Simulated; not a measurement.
Write the native input for the program that does the following.

| Property | Result |
| --- | --- |
| Task | single point |
| Functional | PBE |
| Potentials or basis | built-in PAW |
| Cutoff | 420 eV (not typed: the program's choice for these potentials) |
| k mesh | 8 × 8 × 8 |
| Occupations | gaussian, width 0.015 eV |
| Spin | no spin polarisation |

GaGeTe:

```
Te Ge Ga
1.0
     2.03608    1.17553   12.00491
    -2.03608    1.17553   12.00491
     0.00000   -2.35107   12.00491
Te Ge Ga
2 2 2
Direct
  0.88637 0.88637 0.88637
  0.11363 0.11363 0.11363
  0.67776 0.67776 0.67776
  0.32224 0.32224 0.32224
  0.74541 0.74541 0.74541
  0.25459 0.25459 0.25459
```

The cell is a database's computed one.

These files were run (other wordings do the same):

input.yaml

```yaml
crystal:
  lattice:
    - [2.0360825463, 1.1755328062, 12.0049082522]
    - [-2.0360825463, 1.1755328062, 12.0049082522]
    - [0.0, -2.3510656124, 12.0049082522]
  atoms:
    - { symbol: Te, position: [0.88636525, 0.88636525, 0.88636525] }
    - { symbol: Te, position: [0.11363475, 0.11363475, 0.11363475] }
    - { symbol: Ge, position: [0.67776313, 0.67776313, 0.67776313] }
    - { symbol: Ge, position: [0.32223687, 0.32223687, 0.32223687] }
    - { symbol: Ga, position: [0.74540703, 0.74540703, 0.74540703] }
    - { symbol: Ga, position: [0.25459297, 0.25459297, 0.25459297] }
hamiltonian:
  xc: pbe
  pseudopotentials: { kind: paw }
kpoints:
  mp_grid: { grid: [8, 8, 8] }
scf:
  occupations: { method: gaussian, width: 0.015 }
output:
  forces: true
  stress: true
  eigenvalues: true
```

Potentials or basis: built-in PAW.

Command:

```console
$ dft run input.yaml --threads 2 --pin off --max-ram 5632MiB --backend cpu --events-out ev --progress --plain --runs-dir out
```

It gave:

- Pressure: 1.8 GPa
- Largest force: 0.215 eV/Å
- Band gap on the k mesh: 0.28 eV, direct

Caveat: spin-orbit coupling is left out, which moves the levels of the heavy elements.

Wall time 10 s on 2 threads of Intel(R) Xeon(R) 6975P-C (Granite Rapids) (shared host), peak memory 0.78 GiB.
